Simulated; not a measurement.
Crystal: FePt3 (Isoferroplatinum).

```
Pt Fe
1.0
     3.86400    0.00000    0.00000
     0.00000    3.86400    0.00000
     0.00000    0.00000    3.86400
Pt Fe
3 1
Direct
  0.50000 0.50000 0.00000
  0.50000 0.00000 0.50000
  0.00000 0.50000 0.50000
  0.00000 0.00000 0.00000
```

| Property | Result |
| --- | --- |
| Program | unnamed code |
| Task | relaxation of cell and atoms |
| Functional | LDA |
| Potentials or basis | built-in PAW |
| Cutoff | 420 eV (not typed: the program's choice for these potentials) |
| k mesh | 7 × 7 × 7 |
| Occupations | fermi-dirac, width 0.05 eV |
| Spin | collinear spin, ferromagnetic start |
| Starting moments | [0.0, 0.0, 0.0, 3.0] μB |

At the start: volume 14.42 Å³/atom.

**Question.** How do energy, volume and symmetry change on relaxing?

**Answer.** It ends after 4 steps and the volume is 14.01 Å³/atom (-2.9 %); space group Pm-3m (No. 221, to 0.05 Å); moment 3.86 μB per cell.

Step by step:
| step | energy change (eV) | largest force (eV/Å) | volume (Å³) |
| --- | --- | --- | --- |
| 1 | 0.0000 | 0.0000 | 57.69 |
| 2 | -0.0396 | 0.0000 | 56.13 |
| 3 | -0.0398 | 0.0000 | 56.02 |
| 4 | -0.0391 | 0.0000 | 56.02 |

Final structure:
```xyz
4
Lattice="3.8263 0.0000 0.0000 0.0000 3.8263 0.0000 0.0000 0.0000 3.8263" Properties=species:S:1:pos:R:3 pbc="T T T"
Pt    1.9132    1.9132    0.0000
Pt    1.9132    0.0000    1.9132
Pt    0.0000    1.9132    1.9132
Fe    0.0000    0.0000    0.0000
```

Caveat: the plane-wave basis is chosen anew once the cell has moved, so the energies of steps on either side of that aren't comparable; the PAW data sets come from PBE, with cores solved anew for the run's functional, which leaves a small shift of forces and pressure.

Cost: the LDA cell relaxation behind this (4 atoms in its input) took 20 s on 2 threads of Arm Neoverse V1, with a peak memory of 0.4 GiB. Command: `dft run input.yaml --threads 2 --pin off --max-ram 5632MiB --backend cpu --events-out ev --progress --plain --runs-dir out`. The host was shared, so the time is rough. The program was a development build.
